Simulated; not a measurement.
Mo2N: work and stress of cleavage

Computed with DFT r2SCAN, scalar-relativistic, plane waves, PAW. The runs took a 500 eV cutoff, a Γ-centred 18×18×3 mesh and Gaussian smearing (0.15 eV). No spin polarisation. Energies are free energies at this smearing, counted from the undisturbed cell; pressure is positive in compression.

Zero of the scan (relaxed at this level; it needn't be the usual structure):

```
CELL_PARAMETERS angstrom
-1.44029 -2.49465 0.00000
1.44029 -2.49465 0.00000
0.00000 0.00000 14.97250
ATOMIC_POSITIONS crystal
Mo 0.00000 0.00000 0.07618
Mo 0.33333 0.33333 0.40952
Mo 0.66667 0.66667 0.74285
Mo 0.00000 0.00000 0.59052
Mo 0.33333 0.33333 0.92385
Mo 0.66667 0.66667 0.25718
N 0.00000 0.00000 0.83335
N 0.33333 0.33333 0.16668
N 0.66667 0.66667 0.50002
```

The cut lies on the cell's a–b face, a (0 0 1) plane (indices in the standard cell, whose axes needn't be the Cartesian ones shown) of area 7.19 Å², between layers 2.28 Å apart. Vector c is lengthened by d along the normal with the atoms' Cartesian places fixed: one unrelaxed cut a cell. The traction is positive where the two halves pull on each other.

```
d (Å) energy (J/m²) traction (GPa)
-0.30           1.08           -77.7
-0.15           0.25           -34.6
 0.00           0.00            -0.1
 0.25           0.48            33.8
 0.50           1.51            45.7
 0.75           2.67            45.8
 1.00           3.74            39.6
 1.50           5.32            23.7
 2.00           6.20            12.5
 3.00           6.83             2.3
 4.50           6.96             0.2
 6.00           6.97             0.0
```

Problem. What are the work of separation and the cleavage stress, and do they fit the universal binding curve?

Solution. The energy levels off near W ≈ 6.97 J/m² (the traction is down to 0.0 GPa), the energy of the two unrelaxed faces, 3.49 J/m² each on average. The largest sampled traction is 45.8 GPa at d = 0.75 Å, and a parabola through it and its two neighbours peaks at σ_max ≈ 46.5 GPa, d ≈ 0.63 Å. The curve E = W[1 − (1 + d/ℓ)exp(−d/ℓ)] peaks in traction at d = ℓ with σ_max = W/(eℓ); with 1 J/m² per Å = 10 GPa this W and σ_max give ℓ = 0.55 Å. A parabola through that curve at the same three d peaks at 0.51 Å, against 0.63 Å here, a fair fit. Real crystals break at far lower stress, because cracks concentrate it, and on the plane of lowest W, which needn't be this one.

The cut is rigid; relaxing the faces lowers these energies and usually the stresses.

In a metal these slopes depend on the k mesh and the smearing.

Cost: 12 runs of about 9.3 core-minutes in all, on Intel Xeon 6975P-C (Granite Rapids) (shared hosts).